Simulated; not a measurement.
## HfRh3: enthalpy against pressure

HfRh3, Pm-3m, a = 3.895 Å. The structure is a COD entry; whether it is the stable form wasn't checked. The program: PBEsol, PAW, 420 eV, Γ-centred 12×12×12 mesh on 4 atoms, Gaussian smearing 0.10 eV; no spin polarisation. Cell and atoms are relaxed at each pressure, and no other structure is tried, so the rows at high pressure may lie past a change of phase. y is the enthalpy over the state at zero pressure; there V0 = 14.769 Å³/atom. The pressures are the targets, met within 0.08 GPa.

| P (GPa) | y (eV/atom) |
| --- | --- |
| -2.0 | -0.1851 |
| 0.0 | 0.0000 |
| 2.0 | 0.1836 |
| 5.0 | 0.4563 |
| 10.0 | 0.9042 |
| 20.0 | ? |
| 40.0 | 3.4516 |

Task: Fit y = c1 P + c2 P² + c3 P³ to the other rows, say what c1 and c2 mean, and predict the missing value.

Result: Least squares on the rows shown. y = 0.092163 P − 0.00018360 P² + 9.1961×10⁻⁷ P³. Since dH/dP = V, c1 is V0: 0.092163 eV/GPa × 160.2 = 14.765 Å³ against 14.769; c2 = −V0/(2B0) gives B0 = 251 GPa, where a Birch–Murnaghan fit to the volumes of the same runs (not shown) gives 246 GPa. At P = 20.0 the fit asked for gives 1.7772 eV/atom. The run gave 1.7778 eV/atom, so the fit is 0.0006 eV/atom too low, 0.016 % of the span of the series, against an rms of 0.00002 eV/atom on the fitted rows. With a term in P⁴ added, a fit to the same known rows predicts 1.7781 eV/atom, a smaller miss on the other side.

Spin–orbit coupling is left out, which can shift energies with elements as heavy as these.

Cost: 7 of the runs behind this (inputs of 4 atoms) needed 21 to 58 s of wall time each (median 38 s), on one thread of AMD EPYC 7R32 (Zen 2) or Arm Neoverse V2. Among them: PBEsol cell relaxation, 58 s. Launch command: `dft run input.yaml --threads 1 --pin off --max-ram 2560MiB --backend cpu --events-out ev --progress --plain --runs-dir out`. The hosts were shared, so the times are rough. The program was a development build.
